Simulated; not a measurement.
Al$_{3}$Ni$_{2}$: strain energy, fitted

Al$_{3}$Ni$_{2}$, P-3m1, a = 4.043 Å, c = 4.905 Å. The program: PBE, PAW, 420 eV, Γ-centred 12×12×8 mesh on 5 atoms, Gaussian smearing 0.10 eV; no spin polarisation. Series: equal strain along all axes, cell held, atoms relaxed; x is the strain in per cent. y is the free energy over the unstrained cell, V0 = 13.886 Å³/atom.

| x (%) | y (meV/atom) |
| --- | --- |
| -3.0 | ? |
| -2.0 | 22.19 |
| -1.0 | 5.39 |
| 0.0 | 0.00 |
| 1.0 | 4.95 |
| 2.0 | 19.23 |
| 3.0 | 41.93 |

**Question.** Fit y = c2 x² + c3 x³ to the other rows, turn c2 into a modulus, and predict the missing energy.

**Answer.** Least squares on the rows shown. y = 5.1872 x² − 0.17754 x³. In eV per unit strain² c2 is 51.87; the stiffness is B for this strain (E = 9/2 B V0 ε², shape held): 2 × 51.87 × 160.2 / (9 × 13.886) = 133 GPa. At x = -3.0 the fit asked for gives 51.48 meV/atom. The run gave 51.59 meV/atom, so the fit is 0.11 meV/atom too low, within twice the rms miss on the fitted rows (0.06 meV/atom).

Wall times with 5 atoms in the input, where recorded: PBE single point, 6.4 s; PBE relaxation (6 runs), 18 to 26 s each. They ran on one thread of Intel Xeon 6975P-C (Granite Rapids). This isn't a like-for-like benchmark. The hosts were shared, so the times are rough. The program was a development build.
